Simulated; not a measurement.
## LaCo2As2 under changes of volume

One of the cells (17.208 Å³/atom); the others are scaled copies at fixed shape and fractional positions:

```xyz
5
Lattice="-2.0222 2.0222 5.2600 2.0222 -2.0222 5.2600 2.0222 2.0222 -5.2600" Properties=species:S:1:pos:R:3 pbc="T T T"
La    0.0000    0.0000    0.0000
As    0.0000    0.0000    6.7119
As    0.0000    0.0000    3.8081
Co    2.0222    0.0000    2.6300
Co    0.0000    2.0222    2.6300
```

```yaml
Program: an electronic-structure code
Functional: PBE
Potentials_or_basis: built-in PAW
Cutoff: "420 eV (not typed: the program's choice for these potentials)"
k_mesh: 9 × 9 × 9
Occupations: fermi-dirac, width 0.05 eV
Spin: collinear spin, ferromagnetic start
Starting_moments: "[0.0, 0.0, 0.0, 2.0, 2.0] μB"
```

```tsv
volume (Å³/atom)	energy over the lowest point (meV/atom)	pressure (GPa)	moment (μB per cell)	largest force (eV/Å)
16.175	?	?	?	?
16.519	17.16	6.9	1.58	0.225
16.864	5.58	4.0	1.60	0.067
17.208	0.08	1.3	1.63	0.078
17.552	0.00	-1.1	1.65	0.209
17.896	4.77	-3.2	1.68	0.328
18.240	13.87	-5.1	1.71	0.437
```

**Question.** What does the run at 16.175 Å³/atom give?

**Answer.** Energy over the lowest point 35.53 meV/atom; pressure 10.3 GPa; moment 1.55 μB per cell; largest force 0.400 eV/Å.

Worked out: A Birch-Murnaghan fit of order 3 (a polynomial in V^(-2/3)) to the other rows has its minimum at 17.38 Å³/atom with B0 = V·E''(V) = 120 GPa and B' = 4.6 at fixed shape and positions, which overstates the stiffness. It gives 35.48 meV/atom at 16.175 Å³/atom, against the run's 35.53, and -dE/dV = 10.2 GPa, against 10.3. A straight line through the other rows of the moment, of slope 0.0755 μB per Å³/atom, extrapolates to 1.55 μB, against the run's 1.55.

Energies are extrapolated to zero smearing.

Timing: 7 timed runs behind this (PBE single point; inputs of 5 atoms) took 23 to 34 s of wall time each (median 27 s), on 2 threads of Arm Neoverse V2. Launch command: `dft run input.yaml --threads 2 --pin off --max-ram 5120MiB --backend cpu --events-out ev --progress --plain --runs-dir out`. The hosts were shared, so the times are rough. The program was a development build.
